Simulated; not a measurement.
The system is K.

```
K
1.0
    -2.69756    2.69756    2.69756
     2.69756   -2.69756    2.69756
     2.69756    2.69756   -2.69756
K
1
Direct
  0.00000 0.00000 0.00000
```

* Program: an electronic-structure code
* Task: relaxation of cell and atoms
* Functional: LDA
* Potentials or basis: built-in PAW
* Cutoff: 420 eV (not typed: the program's choice for these potentials)
* k mesh: 7 × 7 × 7
* Occupations: fermi-dirac, width 0.05 eV
* Spin: no spin polarisation

At the start: volume 78.52 Å³/atom.

Problem. How do energy, volume and symmetry change on relaxing?

Solution. It ends after 6 steps and the volume is 64.08 Å³/atom (-18.4 %); space group Im-3m (No. 229, to 0.05 Å).

The path:
```
step  energy change (eV)  largest force (eV/Å)  volume (Å³)
   1              0.0000                0.0000        78.52
   2             -0.0056                0.0000        77.03
   3             -0.0320                0.0000        66.24
   4             -0.0329                0.0000        63.40
   5             -0.0330                0.0000        64.08
   6             -0.0329                0.0000        64.08
```

Final structure:
```xyz
1
Lattice="-2.5209 2.5209 2.5209 2.5209 -2.5209 2.5209 2.5209 2.5209 -2.5209" Properties=species:S:1:pos:R:3 pbc="T T T"
K     0.0000    0.0000    0.0000
```

Caveat: the volume moved by over 15 %; the plane-wave basis is chosen anew once the cell has moved, so the energies of steps on either side of that aren't comparable; the PAW data sets come from PBE, with cores solved anew for the run's functional, which leaves a small shift of forces and pressure.

Time and hardware: the LDA cell relaxation behind this needed 2.9 s of wall time on 2 threads of Arm Neoverse V2, with a peak memory of 0.28 GiB. Command: `dft run input.yaml --threads 2 --pin off --max-ram 5632MiB --backend cpu --events-out ev --progress --plain --runs-dir out`. The host was shared with other jobs. The program was a development build.
